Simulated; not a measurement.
# HgO under pressure

The calculation used DFT PBE, scalar-relativistic, plane waves, PAW. Plane waves to 420 eV; Γ-centred k mesh 9×9×4; fixed occupations. No spin polarisation. Phonons by linear response, acoustic sum rule imposed.

Equilibrium structure at this level:
```
Hg O
1.0
     3.80985    0.00000    0.00000
    -1.90492    3.29942    0.00000
     0.00000    0.00000    9.01321
Hg O
3 3
Direct
  0.20749 0.20749 0.50000
  0.00000 0.79251 0.16667
  0.79251 0.00000 0.83333
  0.58556 0.58556 0.00000
  0.00000 0.41444 0.66667
  0.41444 0.00000 0.33333
```

The crystal is built of chains and no dispersion correction was added, so the binding between them is poorly described, and with it their spacing and whatever depends on it. Spin–orbit coupling is left out, which matters for heavy elements.

Task: The cell is relaxed again at 2 and 6 GPa. How do volume, gap and optical modes at Γ (cm⁻¹, counted from the lowest optical one; a degenerate one stands once) change?

Result:
```
          0 GPa  2 GPa  6 GPa
    V/V0  1.000  0.914  0.833
gap (eV)   1.62   1.44   1.18
ε∞, mean   5.04   5.71   6.65
  mode 1     29     36     41
  mode 2     45     49     54
  mode 4     65     62     59
  mode 5     99    103    110
  mode 7    121    128    149
  mode 8    163    160    163
 mode 10    400    386    361
 mode 11    451    438    421
 mode 13    570    554    536
 mode 14    585    570    552
```

This form isn't the usual stable structure of the compound at low pressure.

Timing: 3 timed runs behind this (PBE phonon) took 6.1 to 6.7 min of wall time each, on 2 threads (processor not recorded). The program was a development build.
